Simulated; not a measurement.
**Energy ranking of TiI2 structures**

Method: DFT PBE, scalar-relativistic, plane waves, PAW. All cells share a 420 eV cutoff and Γ-centred k meshes spaced at most 0.3 Å⁻¹ (0.19 for metals, 2π included).

All energies are static (0 K, no zero-point motion). Only the structures computed here compete, so a lower one can exist. The k mesh leaves about 4 meV/atom of noise in metals. No dispersion correction is applied, so the spacing between layers, chains or molecules is poorly fixed, and with it the volume and density (TiI2 P-3m1). Spin–orbit coupling is left out. Magnetic atoms first started from parallel or listed moments, and other orders weren't tried. The functional can misorder magnetic and non-magnetic phases.

| # | started from | space group | atoms | V (Å³/atom) | ΔE (meV/atom) | gap on mesh (eV) | net m per atom / largest site m (μB) |
| --- | --- | --- | --- | --- | --- | --- | --- |
| 1 | database cell | P-3m1 (No. 164) | 3 | 37.3 | 0 | 0.00 | 0.67 / 1.59 |
| 2 | sites of a reported TbCd2 cell | P6/mmm (No. 191) | 3 | 32.8 | 1394 | 0.00 | 0.70 / 2.17 |

The lowest structure: Space group P-3m1 (No. 164), trigonal, a = 4.062 Å, c = 7.823 Å. Ti has 6 I at 2.89 Å; around I lie 3 Ti at 2.89 Å. Its energy against the elements is -0.65 eV/atom. Energies over the elements count from the lowest elemental structures computed at the same level, with no empirical corrections.

```cif
data_structure
_symmetry_space_group_name_H-M 'P-3m1'
_symmetry_Int_Tables_number 164
_cell_length_a 4.0621
_cell_length_b 4.0621
_cell_length_c 7.8235
_cell_angle_alpha 90.000
_cell_angle_beta 90.000
_cell_angle_gamma 120.000
_cell_volume 111.80
loop_
_atom_site_label
_atom_site_type_symbol
_atom_site_symmetry_multiplicity
_atom_site_Wyckoff_symbol
_atom_site_fract_x
_atom_site_fract_y
_atom_site_fract_z
_atom_site_occupancy
Ti1 Ti 1 a 0.00000 0.00000 0.00000 1
I1 I 2 d 0.33333 0.66667 0.21680 1
```

The second: Space group P6/mmm (No. 191), hexagonal, a = 5.602 Å, c = 3.624 Å. Around Ti lie 2 Ti at 3.62 Å and 12 I at 3.71 Å; around I lie 3 I at 3.23 Å, 2 I at 3.62 Å and 6 Ti at 3.71 Å.

Run times: 6 of the runs behind this (inputs of 2 to 4 atoms) took 5.6 s to 4.9 min of wall time each (median 71 s), on 1 to 4 threads of Arm Neoverse V1 (where recorded). Launch command of the longest: `dft run input.yaml --threads 1 --pin off --max-ram 2560MiB --backend cpu --events-out ev --progress --plain --runs-dir out`. Some hosts were shared, and the program was a development build.
